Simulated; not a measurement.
# Lu₂MgS₄: do the settings matter for the field gradients?

Cell: a Materials Project structure (computed, not necessarily an observed phase), atoms as given.

```xyz
14
Lattice="0.0000 5.4653 5.4653 5.4653 0.0000 5.4653 5.4653 5.4653 0.0000" Properties=species:S:1:pos:R:3 pbc="T T T"
Mg    0.0000    0.0000    0.0000
Mg    2.7327    2.7327    2.7327
Lu    6.8317    6.8317    6.8317
Lu    4.0990    4.0990    6.8317
Lu    4.0990    6.8317    4.0990
Lu    6.8317    4.0990    4.0990
S     4.1645    6.7662    6.7662
S     9.4989    9.4989    9.4989
S     9.4989    6.8972    6.8972
S     6.7662    6.7662    4.1645
S     4.1645    4.1645    4.1645
S     6.8972    9.4989    6.8972
S     6.8972    6.8972    9.4989
S     6.7662    4.1645    6.7662
```

Sites (sets of like atoms) are named by element and the number of their first atom in this list.

Reference run. All values are calculated (DFT, PBE, plane waves and PAW, scalar-relativistic, 420 eV cutoff, Γ-centred 5×5×5 k-points, Fermi–Dirac smearing 0.02 eV), not measured.

(1) The input is changed as follows: `kpoints.mp_grid.grid`: [5, 5, 5] → [2, 2, 2]; `crystal.symmetry`: not typed → {detect: false}; `basis.ecutwfc`: not typed → 33.1 Ry. What happens to V_zz (10²¹ V/m²) and η?

Answers

(1) 

```json
{"site": "Lu", "atom": "3", "V_zz reference": "0.46", "η reference": "0.00", "V_zz changed": "0.35", "η changed": "0.00"}
{"site": "S", "atom": "7", "V_zz reference": "2.96", "η reference": "0.00", "V_zz changed": "3.02", "η changed": "0.00"}
```

The largest change of V_zz is on Lu, from 0.46 to 0.35. In per cent, |V_zz| changes by +2 on S (all sites that start above 0.5). Sites with |V_zz| of 0.02 or less aren't listed. SCF iterations: 6 and 7. In the changed run the k-mesh is coarser than the standard one, so its values aren't converged ones.

On the reference run: Without spin–orbit coupling the gradients at and beside Lu can be off by some per cent, at some sites by more.

Cost: of two timed runs behind this (inputs of 14 atoms), the shorter took 32 s of wall time and the longer 49 s, on one thread of Arm Neoverse V1. Launch command: `dft run input.yaml --threads 1 --pin off --max-ram 2560MiB --backend cpu --events-out ev --progress --plain --runs-dir out`. The hosts were shared with other jobs. The program was a development build.
